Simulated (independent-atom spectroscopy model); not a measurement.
**KNaTe: calculated X-ray and electron spectroscopy data**

Density 3.109 g/cm³ (from a cell in the Crystallography Open Database); formula mass 190 g/mol; mass fractions K 20.6 %, Na 12.1 %, Te 67.3 %.

**Photoelectron survey.** Peak areas are calculated for a homogeneous solid (computed cross sections, dipole angular factors, TPP-2M paths, tabulated binding energies of the elements, no chemical shifts). The TPP-2M gap parameter is set to 0, which shortens the paths if the solid is an insulator. At this photon energy non-dipole terms are ignored and TPP-2M is extrapolated. Listed are full shells bound by more than 14 eV, with kinetic energy above 150 eV and area above 1 % of the strongest (a doublet is listed only if both partners pass the cuts on binding and kinetic energy, and then whole if its stronger partner passes 1 %); Auger lines and the 2s levels of N, O and F are left out, and shallow levels are bands in real solids.

Conditions: photon energy 9251.7 eV, 54.7° between source and analyser.

| binding energy (eV) | assignment | relative intensity |
| --- | --- | --- |
| 40.4 | Te 4d5/2 | 1.0 |
| 41.9 | Te 4d3/2 | 0.77 |
| 103.3 | Te 4p | 8.0 |
| 169.4 | Te 4s | 4.4 |
| 378.6 | K 2s | 4.7 |
| 573.0 | Te 3d5/2 | 6.4 |
| 583.4 | Te 3d3/2 | 4.7 |
| 820.8 | Te 3p3/2 | 25.0 |
| 870.8 | Te 3p1/2 | 14.5 |
| 1006.0 | Te 3s | 19.1 |
| 1070.8 | Na 1s | 7.4 |
| 3608.4 | K 1s | 45.9 |
| 4341.0 | Te 2p3/2 | 100.0 |
| 4612.0 | Te 2p1/2 | 56.1 |
| 4939.0 | Te 2s | 53.6 |

**X-ray fluorescence.** Calculated with the Sherman equation for a thick sample under monochromatic light: primary fluorescence only, ideal detector. Only a fixed set of main lines is modelled (Kα, Kβ; from Sc Lℓ, Lη, Lα, Lβ1-4,6,15, Lγ1-3; from Gd Mα and Mβ, which are rough), and Siegbahn partners within 80 eV are merged at their weighted mean. Lines under 1 keV or 0.3 % are left out.

Conditions: 12 keV photons, incidence 45°, take-off 45° from the surface.

```csv
energy (keV),assignment,relative intensity,depth (μm)
3.313,"K Kα1,2",74.9,4.5
3.335,Te Lℓ,4.4,4.5
3.590,"K Kβ1,3",10.3,5.3
3.606,Te Lη,2.2,5.4
3.768,"Te Lα1,2",100.0,3.9
4.029,Te Lβ1,65.2,4.5
4.101,"Te Lβ3,4",36.5,4.7
4.173,Te Lβ6,0.99,4.9
4.302,"Te Lβ2,15",17.8,5.2
4.572,Te Lγ1,6.3,3.2
4.829,"Te Lγ2,3",4.8,2.9
```

The depth is the 1/e sampling depth of each line in this geometry.

**Electron-excited X-ray lines.** Simulated for a thin foil from relativistic binary-encounter-Bethe cross sections with tabulated yields, Coster-Kronig feeding and branching; no absorption or detector response. Only a fixed set of main lines is modelled (Kα, Kβ; from Sc Lℓ, Lη, Lα, Lβ1-4,6,15, Lγ1-3; from Gd Mα and Mβ, which are rough), and Siegbahn partners within 80 eV are merged at their weighted mean. Lines under 0.5 % are left out.

Conditions: 200 keV beam, spectrum up to 40 keV.

```tsv
energy (keV)	assignment	relative intensity
1.041	Na Kα1,2	71.2
3.313	K Kα1,2	100.0
3.335	Te Lℓ	3.5
3.590	K Kβ1,3	11.6
3.606	Te Lη	1.2
3.768	Te Lα1,2	92.6
4.029	Te Lβ1	41.8
4.101	Te Lβ3,4	17.1
4.173	Te Lβ6	0.73
4.302	Te Lβ2,15	12.3
4.572	Te Lγ1	5.7
4.829	Te Lγ2,3	3.6
27.202	Te Kα2	8.8
27.472	Te Kα1	16.3
30.978	Te Kβ1,3	4.7
31.704	Te Kβ2	0.92
```

**Core-loss edges.** Simulated for a thin specimen: atoms × partial cross section (first Born approximation, Dirac-Hartree-Slater continuum), single scattering, no white lines or giant resonances. Listed are K, p, d and f edges from 35 to 3200 eV; where a pair is split by more than 0.35 of the window only the lower edge is given, and overlap of windows is ignored.

Conditions: 100 keV beam, collection semi-angle 20 mrad, window 100 eV.

| edge (eV) | assignment | relative intensity | cross section (b) |
| --- | --- | --- | --- |
| 40 | Te N4,5 | 100.0 | 1.01e+06 |
| 103 | Te N2,3 | 2.5 | 25800 |
| 295 | K L2,3 | 2.8 | 28500 |
| 573 | Te M4,5 | 1.4 | 14100 |
| 821 | Te M3 | 0.080 | 817 |
| 1071 | Na K | 0.039 | 397 |
